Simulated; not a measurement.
## SiC with vanadium replacing Si — gradients around a point defect

Defect: vanadium replacing Si, cell charge +1, 54 atoms; a supercell of SiC (zinc blende type, F-43m) built from a computed structure from the Materials Project (it need not be an observed phase), with all atoms left at the host's positions.

Space group F-43m (No. 216); a = 13.0620 Å.

```csv
site,Wyckoff,site symmetry,x,y,z
V,4d,-43m,0.2500,0.7500,0.2500
Si2,48h,..m,0.4167,0.7500,0.4167
Si5,16e,.3m,0.5833,0.5833,0.4167
Si9,16e,.3m,0.9167,0.4167,0.5833
Si15,24g,2.mm,0.7500,0.4167,0.7500
C28,4a,-43m,0.0000,0.0000,0.0000
C29,48h,..m,0.1667,0.0000,0.1667
C32,16e,.3m,0.3333,0.8333,0.1667
C36,16e,.3m,0.6667,0.6667,0.3333
C42,24f,2.mm,0.5000,0.6667,0.5000
```

One atom of each set is listed; the run and its k-mesh use a cell of 54 atoms with edges of 9.24, 9.24, 9.24 Å.

The numbers come from a DFT calculation (PBE, plane waves and PAW, scalar-relativistic, 420 eV cutoff, Γ-centred 3×3×3 k-points, Fermi–Dirac smearing 0.01 eV, cell charge +1).

V_zz is the principal component of the electric field gradient with the largest magnitude, η = (V_xx − V_yy)/V_zz and C_Q = eQV_zz/h.

Moments used: Q(51V) = -52.00 mb. A dash for C_Q marks nuclei without such a moment.

(1) What gradients do the nuclei at and around the defect feel?

Answers

(1) The run is not spin-polarised.

```csv
site,atoms alike,distance (Å),to the next image (Å),V_zz (10²¹ V/m²),η,C_Q (MHz)
V,1,0.00,9.24,0.00,–,0
C32,4,1.89,7.77,-0.68,0.00,–
Si2,12,3.08,6.16,1.38,0.14,–
C29,12,3.61,6.44,-0.15,0.31,–
Si15,6,4.35,6.88,-0.12,0.29,–
C42,6,4.74,4.74,0.47,0.24,–
Si5,4,5.33,5.33,-0.20,0.00,–
Si9,4,5.33,5.33,-0.17,0.00,–
C36,4,5.66,5.66,0.004,0.00,–
C28,1,5.66,5.66,0.00,–,–
```

In the pure host every site is cubic and has no gradient, so all of these come from the defect and its images; values under about 0.05 can also be numerical noise.

The impurity has 4 C at 1.89 Å.

The defect repeats with the cell of 54 atoms, so it feels its images. C42, Si5, Si9, C36 and C28 lie about as near to a second image as to the first, so V_zz and η there (zeros too) aren't those beside a lone defect. A uniform background compensates the cell's charge. The cell keeps the host's lattice, and with the defect in it the PBE pressure is 6 GPa (in a charged cell this depends on the convention for the mean potential). The neighbours have not yet relaxed around the defect (largest force 0.78 eV/Å), and relaxing can change the values around it severalfold.

Timing: the run behind this (54 atoms in its input) needed 77 s on one thread of Arm Neoverse V2. Command: `dft run input.yaml --threads 1 --pin off --max-ram 3072MiB --backend cpu --events-out ev --progress --plain --runs-dir out`. The machine was shared with other jobs. The program was a development build.
